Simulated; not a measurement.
The cell comes from COD entry 1539168, which wasn't checked; take it as a given geometry. The listed cell was then made from it by scaling, straining or moving an atom.

An input for NbN: DFT, PBEsol, PAW with the program's default frozen-core files, scalar-relativistic. The PAW files were made with PBE; their cores are remade for this functional.

Command: `dft run input.yaml --threads 1 --pin off --max-ram 6144MiB --backend cpu --events-out ev --progress --plain --runs-dir out` The run took 39 s on 1 thread of Arm Neoverse V1 (shared host), peak memory 0.72 GiB.

```yaml
crystal:
  lattice:
    - [2.9670011375, 0.0296700114, 0.0296700114]
    - [-1.4578055852, 2.5546633524, 0.0108599779]
    - [0.05538, 0.05538, 5.538]
  atoms:
    - { symbol: Nb, position: [0.3333333333, 0.6666666667, 0.25] }
    - { symbol: Nb, position: [0.6666666667, 0.3333333333, 0.75] }
    - { symbol: "N", position: [0.0, 0.0, 0.0] }
    - { symbol: "N", position: [0.0, 0.0, 0.5] }
kpoints:
  mp_grid: { grid: [14, 14, 7] }
scf:
  occupations: { method: fermi_dirac, width: 0.05 }
hamiltonian:
  xc: pbesol
  pseudopotentials: { kind: paw }
output:
  forces: true
  stress: true
  eigenvalues: true
  efg: { contact_densities: true }
```

The results part of the log:

```
SCF 1 converged in 7 iterations: F = -9753.083056 eV  dr2 = 2.50e-8
  greatest PAW one-centre occupation: 0.998 electrons in one spin orbital (limit 2), on the Nb atom at site 1 (counted from 0), in its partial waves of l = 0
SCF converged after 7 iterations
Free energy (F): -9753.083056 eV
Harris-Foulkes:  -9753.083056 eV  (|F-HF|=2.09e-8)
Internal energy: -9753.076669 eV  (E = F + TS)
E sigma→0 (E₀):  -9753.079862 eV
Entropy (-TS):   -0.006386 eV (-1.597 meV/atom)
Fermi energy:    20.214978 eV
--- Per-component energies (eV) ---
  E_band       = -21.602098
  E_kinetic    = 1056.148854
  E_local      = -1440.766527  (includes V_loc(G=0)·N_el)
  E_nonlocal   = 330.209732
  E_hartree    = 434.095811
  E_xc         = -471.298385
  E_vxc        = -581.506793  (∫ρ·V_xc dr)
  E_paw        = -6279.106303  (= ΣΔE_a)
  E_vpaw       = -253.878854  (= ΣTr[D̂ρ^β])
  E_aug_tail   = 0.000201  (compensation charges beyond the density's cutoff)
  E_ewald      = -3382.793667
  E_core_change = 0.433616  (= ΣΔE_core)
  E_smearing   = -0.006386  (= −TS)
  E_closure    = 0.000000  (closes the sum)
  Σ components = -9753.083056   (vs F -9753.083056, Δ=0.00e0)
--- Forces (eV/Å), atoms counted from 1 ---
  atom   1  Nb     0.03402087    -0.00197194    -0.01718601
  atom   2  Nb    -0.03402087     0.00197194     0.01718601
  atom   3  N      0.00000000     0.00000000     0.00000000
  atom   4  N      0.00000000     0.00000000     0.00000000
  max |Σ_I F_I| component: 0.00e0 eV/Å
--- Stress (GPa, compression-positive) ---
       -2.900299      -3.966166      -3.922565
       -3.966166      -2.863239      -3.917806
       -3.922565      -3.917806      -4.148997
  P = ⅓ Tr σ = -3.3042 GPa (-33.042 kbar)
--- PAW observables at the nuclei: V_zz in 10²¹ V/m², potentials from the cell's mean, atoms counted from 1 ---
  atom   1  Nb V_zz =    +5.000257   η = 0.1370   by run symmetry: allowed
            electrostatic potential = -6145.612883 V   contact ρ = 540027.255196 e/Å³
  atom   2  Nb V_zz =    +5.000257   η = 0.1370   by run symmetry: allowed
            electrostatic potential = -6145.612883 V   contact ρ = 540027.255196 e/Å³
  atom   3  N  V_zz =    -0.825748   η = 0.3173   by run symmetry: allowed
            electrostatic potential = -525.702656 V   contact ρ = 1404.111833 e/Å³
  atom   4  N  V_zz =    -0.861504   η = 0.7493   by run symmetry: allowed
            electrostatic potential = -525.701819 V   contact ρ = 1404.114637 e/Å³
--- Band table (eV; the first three rows and the last of 688) ---
  k-point 0: bands = ["-35.7341", "-35.6514", "-12.5105", "-11.6633", "-11.3085", "-11.2701", "-11.2652", "-11.2277", "2.7894", "5.3614", "11.3250", "14.8420", "15.0703", "16.0351", "16.1157", "17.2584", "17.4306", "18.9246", "19.2889", "20.4213", "20.5428", "20.8463"]
  k-point 1: bands = ["-35.7300", "-35.6556", "-12.4714", "-11.7085", "-11.3068", "-11.2723", "-11.2630", "-11.2293", "2.8963", "5.1945", "11.5475", "14.8641", "15.0885", "15.9016", "16.0028", "16.2520", "18.3360", "19.1629", "19.5062", "20.5334", "20.6576", "20.8246"]
  k-point 2: bands = ["-35.7187", "-35.6671", "-12.3604", "-11.8331", "-11.3022", "-11.2774", "-11.2581", "-11.2339", "3.2019", "4.7655", "12.1498", "14.9364", "15.1274", "15.1509", "15.6138", "15.7528", "19.1795", "19.7391", "20.0452", "20.6682", "20.8341", "20.9639"]
  k-point 687: bands = ["-35.5369", "-35.5309", "-12.4630", "-12.4234", "-11.7976", "-11.7435", "-11.5656", "-11.5340", "4.4682", "4.5618", "12.8472", "13.0120", "13.3239", "13.8735", "14.6858", "15.2603", "18.5412", "19.2934", "22.9233", "23.2347", "23.3685", "23.5855"]
```
